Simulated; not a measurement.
## Barrier of one jump, Mg in AlP

Level of theory: DFT PBEsol, scalar-relativistic, plane waves, PAW. Settings: 420 eV cutoff, 2×2×2 k-mesh, shifted by half a step, Gaussian smearing of 0.02 eV, no spin polarisation.

Host crystal, relaxed:

```xyz
2
Lattice="0.0000 2.7356 2.7356 2.7356 0.0000 2.7356 2.7356 2.7356 0.0000" Properties=species:S:1:pos:R:3 pbc="T T T"
Al    0.0000    0.0000    0.0000
P     4.1033    4.1033    4.1033
```

In a supercell of 32 host sites with charge +2, interstitial Mg hops to an equivalent place, moving 3.87 Å between the relaxed ends. Climbing-image nudged elastic band at fixed cell with images 0 (start) to 6 (end), the path measured over all atoms, converged to 0.05 eV/Å; the order of the saddle wasn't checked, and the small cell leaves errors of about a tenth of an eV.

Supercell rows in host cell vectors: 1 -3 1; -3 1 1; 1 1 -3. Mg was set at (0.250, 0.250, 0.250) of the host cell.

At the relaxed start Mg has 4 Al at 2.62 Å, 6 P at 2.69 Å.

(1) What barrier does the band give, and what surrounds the atom at the top?

Results:

(1) 0.94 eV at image 5, where Mg has 3 P at 2.36 Å, 3 Al at 2.57 Å. An image lies below the start, so the start isn't the lowest place along this path.

Cost: 1 run of about 28 core-minutes, on Arm Neoverse V2 (shared hosts).